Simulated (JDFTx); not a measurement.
Here is a JDFTx 1.7.0 (patched build) calculation.

File Ge2Mo.in:

```
lattice \
   -3.1371276582     3.1371276582     3.1371276582 \
    3.1371276582    -3.1371276582     3.1371276582 \
    7.7350074415     7.7350074415    -7.7350074415
coords-type Lattice
ion Mo     0.0000000000     0.0000000000     0.0000000000 1
ion Ge     0.3383257100     0.3383257100     0.0000000000 1
ion Ge     0.6616742900     0.6616742900     0.0000000000 1

ion-species pseudo/Mo.upf
ion-species pseudo/Ge.upf
elec-cutoff 40 320
elec-ex-corr gga-PBE
kpoint-folding 11 11 11
elec-smearing Fermi 0.0018374661
elec-n-bands 29
electronic-SCF nIterations 100 energyDiffThreshold 1e-09
electronic-minimize nIterations 30 energyDiffThreshold 1e-7
converge-empty-states yes
forces-output-coords Cartesian

dump-name run.$VAR
dump End Ecomponents EigStats BandEigs Kpoints Forces Stress
```

Potentials or basis: PseudoDojo-SR-PBE-0.5-standard.

Launch:

```sh
$ jdftx -c 1 -i Ge2Mo.in -o Ge2Mo.out
```

Question: Estimate the band gap on the k mesh.

Answer: None (metal or under the smearing width).

Question: What does it give for the largest force?

Answer: 0.115 eV/Å.

Question: What does it give for the pressure?

Answer: 4.2 GPa.

Stress tensor (GPa, compression positive):
```
3.45 0.00 0.00
0.00 3.45 0.00
0.00 0.00 5.77
```

The PBE single point behind this (3 atoms in its input) needed 12 min (wall time) on one thread of Intel Xeon Platinum 8488C (Sapphire Rapids). The host was shared, so the time is rough.
